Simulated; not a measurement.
# Rb2Hg7: a trial structure relaxed

Where does Rb2Hg7 go from the start given, structure listed in a database for this formula (P-3m1, No. 164)?

Method: DFT PBE, scalar-relativistic, plane waves, PAW.

1 further run of the same task is left out (it didn't finish).

## Step 1: The structure to begin with

It takes space group P-3m1 (No. 164, trigonal). The conventional cell has a = 7.084 Å, b = 7.084 Å, c = 6.580 Å, α = 90.00°, β = 90.00°, γ = 120.00°. Rb (site symmetry 3m) has 15 Hg at 3.73 to 4.21 Å as nearest neighbours. Around Hg (site symmetry m) lie 5 Hg at 3.09 to 3.25 Å. Around Hg (site symmetry -3m) lie 6 Hg at 3.13 Å.

Coordinates:

```
Rb Hg
1.0
     7.08437    0.00000    0.00000
    -3.54219    6.13525    0.00000
     0.00000    0.00000    6.57971
Rb Hg
2 7
Direct
  0.33333 0.66667 0.84567
  0.66667 0.33333 0.15433
  0.18053 0.36106 0.33588
  0.63894 0.81947 0.33588
  0.18053 0.81947 0.33588
  0.81947 0.63894 0.66412
  0.81947 0.18053 0.66412
  0.36106 0.18053 0.66412
  0.00000 0.00000 0.00000
```

## Step 2: A first look at the start

File input.yaml:

```yaml
crystal:
  lattice:
    - [7.0843744666, 0.0, 0.0]
    - [-3.5421872333, 6.135248258, 0.0]
    - [0.0, 0.0, 6.57971253]
  atoms:
    - { symbol: Rb, position: [0.33333333, 0.66666667, 0.84567499] }
    - { symbol: Rb, position: [0.66666667, 0.33333333, 0.15432501] }
    - { symbol: Hg, position: [0.18053043, 0.36106087, 0.33587729] }
    - { symbol: Hg, position: [0.63893913, 0.81946957, 0.33587729] }
    - { symbol: Hg, position: [0.18053043, 0.81946957, 0.33587729] }
    - { symbol: Hg, position: [0.81946957, 0.63893913, 0.66412271] }
    - { symbol: Hg, position: [0.81946957, 0.18053043, 0.66412271] }
    - { symbol: Hg, position: [0.36106087, 0.18053043, 0.66412271] }
    - { symbol: Hg, position: [0.0, 0.0, 0.0] }
basis:
  ecutwfc: 420
kpoints:
  mp_grid: { grid: [3, 3, 4] }
hamiltonian:
  xc: pbe
scf:
  occupations: { method: gaussian, width: 0.1 }
  lower_state_search: "off"
output:
  forces: true
  stress: true
  eigenvalues: true
```

On the command line:

```
$ dft run input.yaml --threads 1 --pin off --max-ram 2560MiB --backend cpu --events-out ev --progress --plain --runs-dir out
```

Log, cut to the lines that bear on the results:

```text
[...]
SCF converged after 7 iterations
Free energy (F): -103230.862111 eV
[...]
E sigma→0 (E₀):  -103230.846146 eV
Entropy (-TS):   -0.031929 eV (-3.548 meV/atom)
Fermi energy:    10.208632 eV
[...]
--- Forces (eV/Å), atoms counted from 1 ---
  atom   1  Rb     0.00000000     0.00000000    -0.00697651
  atom   2  Rb     0.00000000    -0.00000000     0.00697651
  atom   3  Hg     0.00000000    -0.02392596    -0.04280189
  atom   4  Hg     0.02072049     0.01196298    -0.04280189
  atom   5  Hg    -0.02072049     0.01196298    -0.04280189
  atom   6  Hg    -0.00000000     0.02392596     0.04280189
  atom   7  Hg     0.02072049    -0.01196298     0.04280189
  atom   8  Hg    -0.02072049    -0.01196298     0.04280189
[...]
--- Stress (GPa, compression-positive) ---
        0.694979       0.000000      -0.000000
        0.000000       0.694979       0.000000
       -0.000000       0.000000       1.233598
  P = ⅓ Tr σ = 0.8745 GPa (8.745 kbar)
--- Band table (eV; the first three rows and the last of 10) ---
[...]
```

Run time: 18 s. Hardware: 1 thread of Arm Neoverse V1, shared host; peak memory 0.58 GiB.

From the probe: pressure 0.9 GPa, largest force 0.05 eV/Å, gap on this mesh none (metal). By this gap the next run takes a mesh of 6×6×6.

(Part 1 of 3 ends here.)
